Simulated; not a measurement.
Runs of the program on TiSi. It takes space group Cmmm (No. 65, orthorhombic). The conventional cell has a = 3.632 Å, b = 4.235 Å, c = 3.804 Å, α = 90.00°, β = 90.00°, γ = 90.00°. Ti (site symmetry mmm) is surrounded by 8 Si at 2.63 to 2.85 Å and 4 Ti at 2.79 Å. Si (site symmetry mmm) has 8 Ti at 2.63 to 2.85 Å and 4 Si at 2.79 Å as nearest neighbours. The cell comes from a database or a generator and needn't be the stable form of this composition.

```csv
level,cutoff (eV),gap on the mesh (eV),pressure (GPa),relaxed volume (Å³/atom)
RPBE,420,none,0.0,14.95
revPBE,420,none,0.0,14.86
LDA,420,none,0.0,(b)
BLYP,420,none,0.0,(a)
r2SCAN,500,none,0.0,14.40
```

Alike in all rows: task relaxation of cell and atoms; potentials or basis built-in PAW; no spin polarisation; cell relaxed; k mesh 10 × 10 × 7; smearing fermi-dirac 0.05 eV.

Estimate the missing entries.

(a) 15.48; (b) 13.75.

Caveats: the plane-wave basis is chosen anew once the cell has moved, so the energies of steps on either side of that aren't comparable; the PAW data sets come from PBE, with cores solved anew for the run's functional, which leaves a small shift of forces and pressure.

A gap of «none» marks a metal or a gap under the smearing width.

Runs at the PBE level aren't shown here.

Wall times with 2 atoms in the input: RPBE cell relaxation, 10 s; revPBE cell relaxation, 10 s; LDA cell relaxation, 15 s; BLYP cell relaxation, 23 s; r2SCAN cell relaxation, 41 s. They ran on 2 threads of Arm Neoverse N1. Each time covers all that its run computed. The hosts were shared, and the program was a development build.
